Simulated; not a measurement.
**WO$_{3}$ under strain**

These are results of DFT PBE+U, scalar-relativistic, plane waves, PAW, not measurements. Run with 420 eV cutoff, 8×8×8 k-mesh, Gaussian smearing of 0.02 eV, no spin polarisation, U_eff W 6.2 eV on d shells.

Starting point, cell and atoms relaxed:

```
CELL_PARAMETERS angstrom
3.82720 0.00000 0.00000
0.00000 3.82720 0.00000
0.00000 0.00000 3.82720
ATOMIC_POSITIONS crystal
W 0.00000 0.00000 0.00000
O 0.00000 0.00000 0.50000
O 0.00000 0.50000 0.00000
O 0.50000 0.00000 0.00000
```

Deformation: c alone is stretched, the rest of the cell is held and the atoms relax, all within the symmetry that the strain leaves. Energies are extrapolated to zero smearing. Stress is positive in compression, on the Cartesian axes of the cell above. Gaps are Kohn–Sham gaps over the whole zone.

Spin-orbit coupling is left out, which matters for the bands and energies of heavy elements.

```tsv
strain (%)	ΔE (meV/atom)	a (Å)	b (Å)	c (Å)	σxx (GPa)	σyy (GPa)	σzz (GPa)	gap (eV)
-6.0	?	3.827	3.827	3.598	?	?	?	?
-4.0	?	3.827	3.827	3.674	?	?	?	?
-2.0	11.5	3.827	3.827	3.751	0.95	0.95	13.65	1.04
+0.0	0.0	3.827	3.827	3.827	0.00	0.00	0.00	1.06
+2.0	10.0	3.827	3.827	3.904	-0.84	-0.84	-11.06	0.98
+4.0	37.4	3.827	3.827	3.980	-1.59	-1.59	-19.96	0.91
+6.0	78.8	3.827	3.827	4.057	-2.26	-2.26	-27.04	0.83
```

Task: Fill in the row at -6.0 %.

Result: ΔE 119.9 meV/atom; σxx 3.12 GPa; σyy 3.12 GPa; σzz 50.75 GPa; gap 1.00 eV.

Task: Fill in the row at -4.0 %.

Result: ΔE 49.6 meV/atom; σxx 1.99 GPa; σyy 1.99 GPa; σzz 30.37 GPa; gap 1.02 eV.

This form isn't the usual stable structure of the compound.

Run times: 14 of the runs behind this (inputs of 4 atoms) needed 4.6 to 14 s of wall time each (median 12 s), on one thread of Arm Neoverse V1. Launch command: `dft run input.yaml --threads 1 --pin off --max-ram 2560MiB --backend cpu --events-out ev --progress --plain --runs-dir out`. The hosts were shared, so the times are rough. The program was a development build.
